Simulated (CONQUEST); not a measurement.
LaSbRh:

```
CELL_PARAMETERS angstrom
4.68573 0.00000 0.00000
0.00000 7.59621 0.00000
0.00000 0.00000 7.91758
ATOMIC_POSITIONS crystal
La 0.25000 0.01731 0.30298
La 0.75000 0.98269 0.69702
La 0.75000 0.48269 0.80298
La 0.25000 0.51731 0.19702
Sb 0.25000 0.18388 0.91171
Sb 0.75000 0.81612 0.08829
Sb 0.75000 0.31612 0.41171
Sb 0.25000 0.68388 0.58829
Rh 0.25000 0.30633 0.58613
Rh 0.75000 0.69367 0.41387
Rh 0.75000 0.19367 0.08613
Rh 0.25000 0.80633 0.91387
```

The cell is a database's computed one.

- Program: CONQUEST 1.3
- Task: single point
- Functional: PBE
- Potentials or basis: PseudoDojo NC PBE, DZP, grid cutoff 120 Ha
- k mesh: 6 × 4 × 4
- Occupations: fermi-dirac, width 0.05 eV
- Spin: no spin polarisation

On this cell: pressure 4.0 GPa; largest force 0.248 eV/Å; band gap on the k mesh none (metal or under the smearing width).

The same run follows on a disturbed copy (atoms moved at random, drawn with an rms of 0.05 Å):

```
La Sb Rh
1.0
     4.68573    0.00000    0.00000
     0.00000    7.59621    0.00000
     0.00000    0.00000    7.91758
La Sb Rh
4 4 4
Cartesian
  1.1650 0.0922 2.4118
  3.5361 7.4642 5.5076
  3.5036 3.6784 6.4101
  1.1849 3.9191 1.5530
  1.1532 1.3737 7.2119
  3.5337 6.2386 0.6979
  3.5538 2.4032 3.2827
  1.1487 5.1729 4.7172
  1.1533 2.3251 4.5618
  3.5044 5.2852 3.3193
  3.5505 1.4838 0.7068
  1.1720 6.1594 7.2476
```

Q: What changes?

A: The energy (extrapolated to zero smearing) moves by +6.0 meV/atom; pressure 4.1 GPa; largest force 0.785 eV/Å; band gap on the k mesh none (metal or under the smearing width).

Forces on the atoms (eV/Å):
```
La   0.228  0.071  0.225
La  -0.259  0.161 -0.178
La  -0.040  0.001  0.013
La   0.052 -0.058 -0.024
Sb   0.448  0.305 -0.155
Sb  -0.238 -0.306  0.229
Sb  -0.623  0.008 -0.334
Sb   0.227  0.028 -0.268
Rh   0.460 -0.014  0.636
Rh  -0.032 -0.033 -0.161
Rh  -0.351  0.039 -0.065
Rh   0.134 -0.148  0.030
```

Stress tensor (GPa, compression positive):
```
 4.75 -0.06  0.09
-0.06  3.37  0.23
 0.09  0.23  4.11
```

The forces don't sum to zero, so they hold noise of the program's grid.

Caveats: the basis of atomic orbitals isn't converged, which shifts pressures, moduli and gaps.

Time and hardware: of two timed runs behind this (PBE single point), the shorter took 6.6 min of wall time and the longer 11 min, on one thread of AMD EPYC 7B13 (Zen 3). Launch command: `OMP_NUM_THREADS=1 Conquest`. The hosts were shared with other jobs.
